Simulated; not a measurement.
# CuF2 (P4/mmm): a series of runs

The runs below take CuF2 through single point, equation of state, with LDA.

Everything below comes from runs of the program. Logs are shortened: lines on timing, memory, paths and dates and some standing lists are left out, and cuts for length are marked.

**1. Starting point**

The structure is tetragonal, space group P4/mmm (No. 123). Conventional cell: a = 3.747 Å, b = 3.747 Å, c = 3.607 Å, α = 90.00°, β = 90.00°, γ = 90.00°. Cu (site symmetry 4/mmm) is surrounded by 4 F at 1.87 Å. Around F (site symmetry mmm) lie 2 Cu at 1.87 Å.

The cell comes from a database or a generator and needn't be the stable form of this composition.

**2. Single point, LDA, 15.87 Å³/atom (volume scaled by 0.94)**

Contents of input.yaml:

```yaml
crystal:
  lattice:
    - [3.6705199248, 0.0, 0.0]
    - [0.0, 3.6705199248, 0.0]
    - [0.0, 0.0, 3.5336658679]
  atoms:
    - { symbol: Cu, position: [0.0, 0.0, 0.0] }
    - { symbol: F, position: [0.0, 0.5, 0.0] }
    - { symbol: F, position: [0.5, 0.0, 0.0] }
kpoints:
  mp_grid: { grid: [7, 7, 7] }
scf:
  occupations: { method: fermi_dirac, width: 0.05 }
hamiltonian:
  xc: lda
  pseudopotentials: { kind: all_electron, lapw: { basis_error: 0.002 } }
output:
  forces: true
  stress: true
  eigenvalues: true
```

Potentials or basis: all-electron LAPW, scalar-relativistic.

Started as:

```console
> dft run input.yaml --threads 2 --pin off --max-ram 8192MiB --backend cpu --events-out ev --progress --plain --runs-dir out
```

What it wrote:

```text
Warning: RAYON_NUM_THREADS=2 ignored (pool sized by the plan → 2); use --threads N
LAPW: plane waves up to 11.179 Å⁻¹, error target 2.0e-3 eV per atom; small_component_spin mean_spin; F in spheres of 0.830 Å, 9 of its electrons in bands, Dirac shells []; Cu in spheres of 1.005 Å, 19 of its electrons in bands, Dirac shells [] (how accurate: hamiltonian.pseudopotentials.lapw.basis_error, Limitations)
Engine: dft, aarch64-unknown-linux-gnu
Pseudopotentials: kind: all_electron
Pseudopotential: Cu, LAPW, valence charge 19, lapw/all_electron/scalar/gaussian/Cu, Koelling and Harmon's equation, gaussian nucleus
Pseudopotential: F, LAPW, valence charge 9, lapw/all_electron/scalar/gaussian/F, Koelling and Harmon's equation, gaussian nucleus
Functional definition: SPW92
  exchange = slater_x
  correlation = pw_c
Crystal: 3 atoms, lattice volume = 47.608 Å³
Basis set: ecut = 476.0985070402966 eV, 1125 PW (Γ), exchange–correlation at level 2
Bands: 23, of which v1, the nominal top of the filled ones, is band 19 counted from 1 (18 counted from 0)
Symmetry: 16 space group operations
Space group: P4/mmm (ITA 123), of the structure as read, at distance tolerance 3.6e-5 Å
k-points: 40 of 343
Non-local potential: Cu, projectors of the file, none
Non-local potential: F, projectors of the file, none
Initial density: superposition of atomic densities (chi_scale 0.1, normalization cell, long waves kept (reshape's long-wave potential 0.05 eV rms))
Initial wavefunctions: plane waves of lowest kinetic energy (no species holds an atomic orbital)
Functional: x = slater, c = lda
iter 1 solved again at ethr=1.49e-2 eV; its pass at ethr=1.00e-1 eV (dr2=5.51e0 eV) is discarded
SCF iter   1: F=—  HF=-50375.042745 eV  |F-HF|=—  |Δ(HF+E_count)|=         —  Δρ=9.95e-2  dr2=5.51e0  ethr=1.49e-2  ⟨swp⟩=2.0  Hψ=6046  notcnv=0
preconditioner: auto → LDOS  [metal: Δε(μ)=0.097 eV  Ē_g=15.122 eV  σ=0.050 eV  W_gap=0.45  n_scr=18 (ndim 8)  ℏωp=26.9 eV  f_vac=0.352  D(μ)=1.71/eV (n_scr^D=18)  β→1.0]
iter 2 solved again at ethr=8.32e-4 eV; its pass at ethr=1.49e-2 eV (dr2=3.08e-1 eV) is discarded
SCF iter   2: F=—  HF=-50372.171687 eV  |F-HF|=—  |Δ(HF+E_count)|=    2.87e0  Δρ=2.65e-2  dr2=3.06e-1  ethr=8.32e-4  ⟨swp⟩=2.0  Hψ=4786  notcnv=0
SCF iter   3: F=—  HF=-50371.871902 eV  |F-HF|=—  |Δ(HF+E_count)|=         —  Δρ=1.91e-2  dr2=1.57e-1  ethr=8.28e-4  ⟨swp⟩=3.0  Hψ=2969  notcnv=0
the basis was enlarged: its passes take 227.5 KiB over the memory plan, 2 of 2 planned eigensolver slots
SCF iter   4: F=—  HF=-50371.685603 eV  |F-HF|=—  |Δ(HF+E_count)|=   1.86e-1  Δρ=2.31e-3  dr2=2.47e-3  ethr=4.23e-4  ⟨swp⟩=3.0  Hψ=2944  notcnv=0
SCF iter   5: F=—  HF=-50371.683982 eV  |F-HF|=—  |Δ(HF+E_count)|=   1.62e-3  Δρ=4.05e-4  dr2=2.31e-5  ethr=6.68e-6  ⟨swp⟩=2.8  Hψ=2672  notcnv=0
SCF iter   6: F=—  HF=-50371.684007 eV  |F-HF|=—  |Δ(HF+E_count)|=   2.56e-5  Δρ=1.50e-4  dr2=1.06e-5  ethr=6.24e-8  ⟨swp⟩=3.0  Hψ=3017  notcnv=0
SCF iter   7: F=—  HF=-50371.683987 eV  |F-HF|=—  |Δ(HF+E_count)|=   1.98e-5  Δρ=4.05e-5  dr2=6.03e-7  ethr=2.86e-8  ⟨swp⟩=3.0  Hψ=3023  notcnv=0
SCF iter   8: F=-50371.683987 eV  HF=-50371.683987 eV  |F-HF|=4.27e-9  |Δ(HF+E_count)|=   7.46e-7  Δρ=6.66e-6  dr2=7.89e-9  ethr=1.63e-9  ⟨swp⟩=3.0  Hψ=2781  notcnv=0
SCF 1 converged in 8 iterations: F = -50371.683987 eV  dr2 = 7.89e-9
SCF converged after 8 iterations
Free energy (F): -50371.683987 eV
Harris-Foulkes:  -50371.683987 eV  (|F-HF|=4.27e-9)
Internal energy: -50371.676669 eV  (E = F + TS)
E sigma→0 (E₀):  -50371.680328 eV
Entropy (-TS):   -0.007318 eV (-2.439 meV/atom)
Fermi energy:    1.946216 eV
--- Per-component energies (eV) ---
  E_band       = -3313.747110
  E_kinetic    = 51110.041057
  E_xc         = -2302.674518
  E_electrostatic = -99179.043208  (all electrons and nuclei)
  E_smearing   = -0.007318  (= −TS)
  E_closure    = 0.000000  (closes the sum)
  E_atoms      = -50358.306595  (free atoms, spherical and without spin; not in F)
  Σ components = -50371.683987   (vs F -50371.683987, Δ=0.00e0)
  Basis errors (estimates in eV, not in F): energy 1.0e-3 per atom: plane waves 9.4e-4 (5.9e-4 summed), levels above the bands 3.9e-104, relativity 1.1e-8, radial functions 6.3e-5, core shells 5.6e-8; eigenvalues (radial functions only) 1.3e-5; not estimated: angular momenta, meshes, grids; target (lapw.basis_error) 2.0e-3; muffin-tin radii F 0.830 Å, Cu 1.005 Å
--- Forces (eV/Å), atoms counted from 1 ---
  atom   1  Cu     0.00000000     0.00000000     0.00000000
  atom   2  F      0.00000000    -0.00000000     0.00000000
  atom   3  F      0.00000000    -0.00000000     0.00000000
  max |Σ_I F_I| component: 3.16e-30 eV/Å
--- Stress (GPa, compression-positive) ---
       -3.251833       0.000000       0.000000
        0.000000      -3.251833       0.000000
        0.000000       0.000000      -1.090804
  P = ⅓ Tr σ = -2.5315 GPa (-25.315 kbar)
--- Band table (eV; the first three rows and the last of 40) ---
  k-point 0: bands = ["-647.4570", "-647.4570", "-109.2178", "-67.2516", "-67.2516", "-66.6135", "-20.5733", "-19.7443", "-3.5105", "-3.5105", "-1.6508", "-0.7068", "-0.6223", "-0.6223", "-0.1600", "0.0598", "0.2268", "0.2268", "0.3796", "5.0418", "12.5873", "15.2859", "16.1228"]
  k-point 1: bands = ["-647.4570", "-647.4570", "-109.2178", "-67.2516", "-67.2516", "-66.6136", "-20.5661", "-19.7407", "-3.4983", "-3.4983", "-1.8359", "-0.7559", "-0.6176", "-0.6176", "-0.1584", "0.1848", "0.2098", "0.2098", "0.3798", "5.3327", "12.6035", "13.7374", "16.1740"]
  k-point 2: bands = ["-647.4570", "-647.4570", "-109.2177", "-67.2516", "-67.2516", "-66.6139", "-20.5499", "-19.7325", "-3.4706", "-3.4706", "-2.1815", "-0.8642", "-0.6069", "-0.6069", "-0.1548", "0.1711", "0.1711", "0.3803", "0.4052", "6.1518", "11.0670", "13.8095", "16.3021"]
  k-point 39: bands = ["-647.4570", "-647.4570", "-109.2177", "-67.2524", "-67.2524", "-66.6140", "-19.9457", "-19.9032", "-5.4949", "-4.6281", "-3.3912", "-2.3277", "-2.2780", "0.1200", "0.9077", "1.2683", "1.3019", "1.3049", "3.6274", "7.6975", "12.3434", "13.1705", "14.1887"]
```

Run time: 12 s. Hardware: 2 threads of Arm Neoverse V1, shared host; peak memory 0.44 GiB.

What came out:

| Property | Result |
| --- | --- |
| Free energy | -50371.6840 eV |
| Pressure | -2.5 GPa |
| Band gap on the k mesh | none (metal or under the smearing width) |

Caveat: an odd number of electrons without spin polarisation forces a metal; a magnetic or distorted state may lie lower; the run has no spin polarisation; semilocal functionals often make such compounds metallic where correlation or magnetic order opens a gap, which also shifts bond lengths.

**3. Single point, LDA, 16.21 Å³/atom (volume scaled by 0.96)**

Edit input.yaml of step 2 so:

```diff
@@ -2,5 +2,5 @@
   lattice:
-    - [3.6705199248, 0.0, 0.0]
-    - [0.0, 3.6705199248, 0.0]
-    - [0.0, 0.0, 3.5336658679]
+    - [3.6963695083, 0.0, 0.0]
+    - [0.0, 3.6963695083, 0.0]
+    - [0.0, 0.0, 3.5585516587]
   atoms:
```

Potentials or basis: all-electron LAPW, scalar-relativistic.

Started as:

```console
> dft run input.yaml --threads 2 --pin off --max-ram 8192MiB --backend cpu --events-out ev --progress --plain --runs-dir out
```

It took 12 s on 2 threads of Arm Neoverse V1, shared host; peak memory 0.44 GiB.

Results (log left out):

```yaml
Free_energy: -50371.6629 eV
Pressure: -4.1 GPa
Band_gap_on_the_k_mesh: none (metal or under the smearing width)
```

Caveat: an odd number of electrons without spin polarisation forces a metal; a magnetic or distorted state may lie lower; the run has no spin polarisation; semilocal functionals often make such compounds metallic where correlation or magnetic order opens a gap, which also shifts bond lengths.

**4. Single point, LDA, 16.54 Å³/atom (volume scaled by 0.98)**

Edit input.yaml of step 3 so:

```diff
@@ -2,5 +2,5 @@
   lattice:
-    - [3.6963695083, 0.0, 0.0]
-    - [0.0, 3.6963695083, 0.0]
-    - [0.0, 0.0, 3.5585516587]
+    - [3.7218625174, 0.0, 0.0]
+    - [0.0, 3.7218625174, 0.0]
+    - [0.0, 0.0, 3.5830941698]
   atoms:
```

Started as:

```console
> dft run input.yaml --threads 2 --pin off --max-ram 8192MiB --backend cpu --events-out ev --progress --plain --runs-dir out
```

Wall time 12 s (2 threads of Arm Neoverse V1, shared host); peak memory 0.44 GiB.

Results (log left out):

```
Free energy            : -50371.6324 eV
Pressure               : -5.5 GPa
Band gap on the k mesh : none (metal or under the smearing width)
```

Caveat: an odd number of electrons without spin polarisation forces a metal; a magnetic or distorted state may lie lower; the run has no spin polarisation; semilocal functionals often make such compounds metallic where correlation or magnetic order opens a gap, which also shifts bond lengths.

**5. Single point, LDA, 16.88 Å³/atom**

Edit input.yaml of step 4 so:

```diff
@@ -2,5 +2,5 @@
   lattice:
-    - [3.7218625174, 0.0, 0.0]
-    - [0.0, 3.7218625174, 0.0]
-    - [0.0, 0.0, 3.5830941698]
+    - [3.747011, 0.0, 0.0]
+    - [0.0, 3.747011, 0.0]
+    - [0.0, 0.0, 3.607305]
   atoms:
```

Started as:

```console
> dft run input.yaml --threads 2 --pin off --max-ram 8192MiB --backend cpu --events-out ev --progress --plain --runs-dir out
```

It took 12 s on 2 threads of Arm Neoverse V1, shared host; peak memory 0.44 GiB.

It converged, with:

```
Free energy            : -50371.5936 eV
Pressure               : -6.7 GPa
Band gap on the k mesh : none (metal or under the smearing width)
```

Caveat: an odd number of electrons without spin polarisation forces a metal; a magnetic or distorted state may lie lower; the run has no spin polarisation; semilocal functionals often make such compounds metallic where correlation or magnetic order opens a gap, which also shifts bond lengths.

**6. Single point, LDA, 17.22 Å³/atom (volume scaled by 1.02)**

Edit input.yaml of step 5 so:

```diff
@@ -2,5 +2,5 @@
   lattice:
-    - [3.747011, 0.0, 0.0]
-    - [0.0, 3.747011, 0.0]
-    - [0.0, 0.0, 3.607305]
+    - [3.7718263656, 0.0, 0.0]
+    - [0.0, 3.7718263656, 0.0]
+    - [0.0, 0.0, 3.6311951333]
   atoms:
```

Potentials or basis: all-electron LAPW, scalar-relativistic.

Started as:

```console
> dft run input.yaml --threads 2 --pin off --max-ram 8192MiB --backend cpu --events-out ev --progress --plain --runs-dir out
```

Wall time 12 s (2 threads of Arm Neoverse V1, shared host); peak memory 0.45 GiB.

Results (log left out):

| Property | Result |
| --- | --- |
| Free energy | -50371.5476 eV |
| Pressure | -7.8 GPa |
| Band gap on the k mesh | none (metal or under the smearing width) |

Caveat: an odd number of electrons without spin polarisation forces a metal; a magnetic or distorted state may lie lower; the run has no spin polarisation; semilocal functionals often make such compounds metallic where correlation or magnetic order opens a gap, which also shifts bond lengths.

**7. Single point, LDA, 17.56 Å³/atom (volume scaled by 1.04)**

Edit input.yaml of step 6 so:

```diff
@@ -2,5 +2,5 @@
   lattice:
-    - [3.7718263656, 0.0, 0.0]
-    - [0.0, 3.7718263656, 0.0]
-    - [0.0, 0.0, 3.6311951333]
+    - [3.7963194309, 0.0, 0.0]
+    - [0.0, 3.7963194309, 0.0]
+    - [0.0, 0.0, 3.6547749832]
   atoms:
```

Started as:

```console
> dft run input.yaml --threads 2 --pin off --max-ram 8192MiB --backend cpu --events-out ev --progress --plain --runs-dir out
```

Run time: 12 s. Hardware: 2 threads of Arm Neoverse V1, shared host; peak memory 0.44 GiB.

It converged, with:

```
Free energy            : -50371.4952 eV
Pressure               : -8.7 GPa
Band gap on the k mesh : none (metal or under the smearing width)
```

Caveat: an odd number of electrons without spin polarisation forces a metal; a magnetic or distorted state may lie lower; the run has no spin polarisation; semilocal functionals often make such compounds metallic where correlation or magnetic order opens a gap, which also shifts bond lengths.

**8. Single point, LDA, 17.90 Å³/atom (volume scaled by 1.06)**

Edit input.yaml of step 7 so:

```diff
@@ -2,5 +2,5 @@
   lattice:
-    - [3.7963194309, 0.0, 0.0]
-    - [0.0, 3.7963194309, 0.0]
-    - [0.0, 0.0, 3.6547749832]
+    - [3.8205004614, 0.0, 0.0]
+    - [0.0, 3.8205004614, 0.0]
+    - [0.0, 0.0, 3.6780544324]
   atoms:
```

Started as:

```console
> dft run input.yaml --threads 2 --pin off --max-ram 8192MiB --backend cpu --events-out ev --progress --plain --runs-dir out
```

Run time: 12 s. Hardware: 2 threads of Arm Neoverse V1, shared host; peak memory 0.44 GiB.

It converged, with:

- Free energy: -50371.4373 eV
- Pressure: -9.6 GPa
- Band gap on the k mesh: none (metal or under the smearing width)

Caveat: an odd number of electrons without spin polarisation forces a metal; a magnetic or distorted state may lie lower; the run has no spin polarisation; semilocal functionals often make such compounds metallic where correlation or magnetic order opens a gap, which also shifts bond lengths.

**9. Equation of state, LDA**

Potentials or basis: all-electron LAPW, scalar-relativistic.

This step only gathers the single runs of the series.

Results:

```yaml
Equilibrium_volume: "15.40 Å³/atom (rough: see the caveat)"
Bulk_modulus_at_fixed_shape_and_positions: 91 GPa (rough)
```

Energy against volume, from the lowest point:
| volume (Å³/atom) | energy (meV/atom) |
| --- | --- |
| 15.869 | 0.00 |
| 16.207 | 7.04 |
| 16.545 | 17.21 |
| 16.882 | 30.12 |
| 17.220 | 45.45 |
| 17.558 | 62.92 |
| 17.895 | 82.24 |

Caveat: the minimum lies near or beyond the end of the volumes run; the cell was scaled at fixed shape and fractional positions, which overstates the stiffness of a crystal with free parameters, most of all of layers and chains; the run has no spin polarisation.
